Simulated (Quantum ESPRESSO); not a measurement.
# TiS (P-6m2) in Quantum ESPRESSO: reference runs

How does TiS come out in PBE? The cell is run as given and disturbed.

Program: Quantum ESPRESSO 7.5. These are calculated values, not measurements. Logs are shortened: lines on timing, memory, paths and dates and some standing lists are left out, and cuts for length are marked.

### 1 The crystal as given

It takes space group P-6m2 (No. 187, hexagonal). Conventional cell: a = 3.267 Å, b = 3.267 Å, c = 3.217 Å, α = 90.00°, β = 90.00°, γ = 120.00°. Around Ti (site symmetry -6m2) lie 6 S at 2.48 Å. S (site symmetry -6m2) is surrounded by 6 Ti at 2.48 Å.

The cell comes from a database or a generator and needn't be the stable form of this composition.

### 2 Single point, PBE

pw.in

```
&CONTROL
  calculation = 'scf'
  prefix = 'pwscf'
  outdir = './tmp'
  pseudo_dir = './pseudo'
  tprnfor = .true.
  tstress = .true.
  disk_io = 'nowf'
/
&SYSTEM
  ibrav = 0
  nat = 2
  ntyp = 2
  ecutwfc = 55
  ecutrho = 440
  nbnd = 15
  occupations = 'smearing'
  smearing = 'fd'
  degauss = 0.00367493
/
&ELECTRONS
  conv_thr = 4d-10
  electron_maxstep = 120
  mixing_beta = 0.5
/
ATOMIC_SPECIES
Ti    47.8670 ti_pbe_v1.4.uspp.F.UPF
S     32.0600 s_pbe_v1.4.uspp.F.UPF
CELL_PARAMETERS angstrom
   3.2671707815    0.0000000000    0.0000000000
  -1.6335853908    2.8294528953    0.0000000000
   0.0000000000    0.0000000000    3.2170621100
ATOMIC_POSITIONS crystal
Ti     0.6666666667    0.3333333333    0.0000000000
S      0.0000000000    0.0000000000    0.5000000000
K_POINTS automatic
9 9 8 0 0 0
```

Potentials or basis: SSSP 1.3 efficiency PBE.

The run is started by

```
> OMP_NUM_THREADS=1 pw.x -in pw.in > pw.out
```

pw.out:

```text
This program is part of the open-source Quantum ESPRESSO suite
     for quantum simulation of materials; please cite
[... 6 lines left out ...]
     using ibrav=0 with symmetry is DISCOURAGED, use correct ibrav instead

     Subspace diagonalization in iterative solution of the eigenvalue problem:
     a serial algorithm will be used

     G-vector sticks info
     --------------------
     sticks:   dense  smooth     PW     G-vecs:    dense   smooth      PW
     Sum        1159     583    187                31223    11075    1895

     Using Slab Decomposition

     bravais-lattice index     =            0
     lattice parameter (alat)  =       6.1741  a.u.
     unit-cell volume          =     200.6921 (a.u.)^3
     number of atoms/cell      =            2
     number of atomic types    =            2
     number of electrons       =        18.00
     number of Kohn-Sham states=           15
     kinetic-energy cutoff     =      55.0000  Ry
     charge density cutoff     =     440.0000  Ry
     scf convergence threshold =      4.0E-10
     mixing beta               =       0.5000
     number of iterations used =            8  plain     mixing
     Exchange-correlation=  SLA  PW   PBX  PBC
                           (   1   4   3   4   0   0   0)

     celldm(1)=   6.174058  celldm(2)=   0.000000  celldm(3)=   0.000000
     celldm(4)=   0.000000  celldm(5)=   0.000000  celldm(6)=   0.000000

     crystal axes: (cart. coord. in units of alat)
               a(1) = (   1.000000   0.000000   0.000000 )
               a(2) = (  -0.500000   0.866025   0.000000 )
               a(3) = (   0.000000   0.000000   0.984663 )

     reciprocal axes: (cart. coord. in units 2 pi/alat)
               b(1) = (  1.000000  0.577350 -0.000000 )
               b(2) = (  0.000000  1.154701  0.000000 )
               b(3) = (  0.000000 -0.000000  1.015576 )

     PseudoPot. # 1 for Ti read from file:
     ti_pbe_v1.4.uspp.F.UPF
     Pseudo is Ultrasoft + core correction, Zval = 12.0
     Generated by new atomic code, or converted to UPF format
     Using radial grid of  851 points,  6 beta functions with:
                l(1) =   0
                l(2) =   0
                l(3) =   1
                l(4) =   1
                l(5) =   2
                l(6) =   2
     Q(r) pseudized with  6 coefficients,  rinner =    1.000   1.000   1.000
                                                       1.000   1.000

     PseudoPot. # 2 for S  read from file:
     s_pbe_v1.4.uspp.F.UPF
     Pseudo is Ultrasoft + core correction, Zval =  6.0
     Generated by new atomic code, or converted to UPF format
     Using radial grid of  907 points,  6 beta functions with:
                l(1) =   0
                l(2) =   0
                l(3) =   1
                l(4) =   1
                l(5) =   2
                l(6) =   2
     Q(r) pseudized with  8 coefficients,  rinner =    1.300   1.300   1.300
                                                       1.300   1.300

     atomic species   valence    mass     pseudopotential
     Ti               12.00    47.86700     Ti( 1.00)
     S                 6.00    32.06000     S ( 1.00)

     12 Sym. Ops. (no inversion) found

   Cartesian axes

     site n.     atom                  positions (alat units)
         1        Ti     tau(   1) = (   0.5000000   0.2886751   0.0000000  )
         2        S      tau(   2) = (   0.0000000   0.0000000   0.4923315  )

     number of k points=    60  Fermi-Dirac smearing, width (Ry)=  0.0037
                       cart. coord. in units 2pi/alat
        k(    1) = (   0.0000000   0.0000000   0.0000000), wk =   0.0030864
        k(    2) = (   0.0000000   0.0000000   0.1269470), wk =   0.0061728
        k(    3) = (   0.0000000   0.0000000   0.2538940), wk =   0.0061728
        k(    4) = (   0.0000000   0.0000000   0.3808410), wk =   0.0061728
        k(    5) = (   0.0000000   0.0000000  -0.5077880), wk =   0.0030864
        k(    6) = (   0.0000000   0.1283001   0.0000000), wk =   0.0185185
[... 52 lines left out ...]
        k(   59) = (   0.3333333   0.5773503   0.3808410), wk =   0.0123457
        k(   60) = (   0.3333333   0.5773503  -0.5077880), wk =   0.0061728

     Dense  grid:    31223 G-vectors     FFT dimensions: (  45,  45,  45)

     Smooth grid:    11075 G-vectors     FFT dimensions: (  30,  30,  30)

     Check: negative core charge=   -0.000003

     Initial potential from superposition of free atoms

     starting charge      16.9999, renormalised to      18.0000

     negative rho (up, down):  1.414E-03 0.000E+00
     Starting wfcs are   14 randomized atomic wfcs +    1 random wfcs

     Self-consistent Calculation

     iteration #  1     ecut=    55.00 Ry     beta= 0.50
     Davidson diagonalization with overlap
     ethr =  1.00E-02,  avg # of iterations =  4.8

     negative rho (up, down):  1.425E-03 0.000E+00

     total energy              =    -143.50337400 Ry
     estimated scf accuracy    <       0.19646415 Ry

     iteration #  2     ecut=    55.00 Ry     beta= 0.50
     Davidson diagonalization with overlap
     ethr =  1.09E-03,  avg # of iterations =  2.5

     negative rho (up, down):  9.479E-04 0.000E+00

     total energy              =    -143.54012937 Ry
     estimated scf accuracy    <       0.11990458 Ry
[... 46 lines left out ...]
     iteration #  8     ecut=    55.00 Ry     beta= 0.50
     Davidson diagonalization with overlap
     ethr =  3.83E-11,  avg # of iterations =  3.0

     negative rho (up, down):  4.728E-04 0.000E+00

     total energy              =    -143.56785399 Ry
     estimated scf accuracy    <          3.2E-09 Ry

     iteration #  9     ecut=    55.00 Ry     beta= 0.50
     Davidson diagonalization with overlap
     ethr =  1.75E-11,  avg # of iterations =  1.7

     negative rho (up, down):  4.728E-04 0.000E+00

     End of self-consistent calculation

          k = 0.0000 0.0000 0.0000 (  1377 PWs)   bands (ev):

   -43.6435 -19.9607 -19.7882 -19.7882  -2.1637  10.4413  10.4413  10.8526
    11.4714  14.9044  14.9044  16.2094  16.2094  17.4425  21.3936

          k = 0.0000 0.0000 0.1269 (  1413 PWs)   bands (ev):

   -43.6414 -19.9886 -19.7858 -19.7858  -1.9956   9.4101  10.5277  10.5277
    12.5874  14.4163  14.4163  16.4659  16.4659  17.8499  21.9642

          k = 0.0000 0.0000 0.2539 (  1400 PWs)   bands (ev):

   -43.6364 -20.0555 -19.7800 -19.7800  -1.5462   7.6490  10.7353  10.7353
    13.7636  13.7872  13.7872  16.3665  16.3665  18.6629  23.1071

          k = 0.0000 0.0000 0.3808 (  1394 PWs)   bands (ev):

   -43.6313 -20.1216 -19.7742 -19.7742  -1.0071   6.2498  10.9204  10.9204
    13.5302  13.5302  14.8114  15.8017  15.8017  19.5052  22.6187
[... 268 lines left out ...]
   -43.6126 -20.0086 -19.9281 -19.9036  -0.0355   7.4455   7.8557   8.4967
    13.3169  15.1493  15.5824  15.7207  17.1167  20.2273  20.8364

          k = 0.3333 0.5774 0.3808 (  1386 PWs)   bands (ev):

   -43.6080 -20.0646 -19.9164 -19.8952   0.1070   7.2583   7.7243   8.5120
    13.3960  15.5065  15.9425  16.6086  16.8704  18.6606  19.1930

          k = 0.3333 0.5774-0.5078 (  1398 PWs)   bands (ev):

   -43.6060 -20.0876 -19.9115 -19.8918   0.1703   7.1822   7.4322   8.8211
    13.4597  15.6686  15.9453  16.8463  17.7801  17.7847  18.0497

     the Fermi energy is    13.6014 ev

!    total energy              =    -143.56785399 Ry
     estimated scf accuracy    <          9.6E-12 Ry
     smearing contrib. (-TS)   =      -0.00020259 Ry
     internal energy E=F+TS    =    -143.56765140 Ry

     The total energy is F=E-TS. E is the sum of the following terms:
     one-electron contribution =     -39.37424833 Ry
     hartree contribution      =      27.89342745 Ry
     xc contribution           =     -26.68806794 Ry
     ewald contribution        =    -105.39876258 Ry

     convergence has been achieved in   9 iterations

     negative rho (up, down):  4.728E-04 0.000E+00

     Forces acting on atoms (cartesian axes, Ry/au):

     atom    1 type  1   force =     0.00000000    0.00000000    0.00000000
     atom    2 type  2   force =     0.00000000    0.00000000    0.00000000

     Total force =     0.000000     Total SCF correction =     0.000000

     Computing stress (Cartesian axis) and pressure

     negative rho (up, down):  4.728E-04 0.000E+00
          total   stress  (Ry/bohr**3)                   (kbar)     P=        1.52
   0.00001512   0.00000000   0.00000000            2.22        0.00        0.00
   0.00000000   0.00001512  -0.00000000            0.00        2.22       -0.00
   0.00000000   0.00000000   0.00000079            0.00        0.00        0.12

=------------------------------------------------------------------------------=
   JOB DONE.
=------------------------------------------------------------------------------=
```

It took 28 s on 1 thread of AMD EPYC 7R43 (Zen 3), shared host; peak memory 0.17 GiB.

What came out:

- Free energy: -1953.3402 eV
- Pressure: 0.2 GPa
- Band gap on the k mesh: none (metal or under the smearing width)

### 3 Single point, PBE (atoms moved at random, drawn with an rms of 0.05 Å)

pw.in, as its differences from that of step 2:

```diff
@@ -33,4 +33,4 @@
 ATOMIC_POSITIONS crystal
-Ti     0.6666666667    0.3333333333    0.0000000000
-S      0.0000000000    0.0000000000    0.5000000000
+Ti     0.6646890000    0.3222850000   -0.0002640000
+S     -0.0030870000   -0.0075120000    0.4919900000
 K_POINTS automatic
```

Potentials or basis: SSSP 1.3 efficiency PBE.

The run is started by

```
> OMP_NUM_THREADS=1 pw.x -in pw.in > pw.out
```

It took 90 s on 1 thread of AMD EPYC 7R43 (Zen 3), shared host; peak memory 0.26 GiB.

Results (log left out):

```yaml
Free_energy: -1953.3370 eV
Pressure: 0.2 GPa
Largest_force: 0.222 eV/Å
Band_gap_on_the_k_mesh: none (metal or under the smearing width)
```

Forces in eV/Å, atoms in the order of the input:
```
Ti  -0.092  0.097 -0.177
S    0.092 -0.097  0.177
```

Stress tensor (GPa, compression positive):
```
 0.51 -0.22  0.05
-0.22  0.03 -0.05
 0.05 -0.05  0.11
```

Levels at points of the mesh, in eV from the Fermi level:
```tsv
k point	band 6	band 7	band 8	band 9	band 10	band 11	band 12	band 13
(0.00, 0.00, 0.00)	-3.17	-3.15	-2.77	-2.10	1.28	1.32	2.57	2.65
(0.00, 0.00, -0.50)	-7.91	-2.68	-2.57	-0.06	-0.05	1.70	1.79	1.93
```
